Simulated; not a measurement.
**Vibrational response of Cu$_{3}$Sn at 18 GPa**

Theory: DFT PBE, scalar-relativistic, plane waves, PAW. Settings: 420 eV plane-wave cutoff, Γ-centred 12×12×12 mesh, Fermi-Dirac smearing of 0.15 eV. No spin polarisation. Phonons by linear response, acoustic sum rule imposed.

The cell, relaxed at 18 GPa:
```
CELL_PARAMETERS angstrom
0.00000 2.96133 2.96133
2.96133 0.00000 2.96133
2.96133 2.96133 0.00000
ATOMIC_POSITIONS crystal
Cu 0.50000 0.50000 0.50000
Cu 0.75000 0.75000 0.75000
Cu 0.25000 0.25000 0.25000
Sn 0.00000 0.00000 0.00000
```

In a metal, frequencies and elastic constants depend on the k mesh and the smearing, soft modes and shear constants most. Other phases may be more stable at this pressure.

Optical modes at Γ; i marks an imaginary frequency:
| frequency (meV) | degeneracy |
| --- | --- |
| 19.9 | 3 |
| 20.8 | 3 |
| 27.8 | 3 |

All 9 optical modes at Γ are real: no displacement of atoms at fixed cell lowers the energy to second order. Strains and modes at other wave vectors aren't tested by this run.

Whether Cu3Sn exists in this form wasn't checked.

Cost: 1 run of about 3.1 core-minutes, on Arm Neoverse V1 (shared hosts).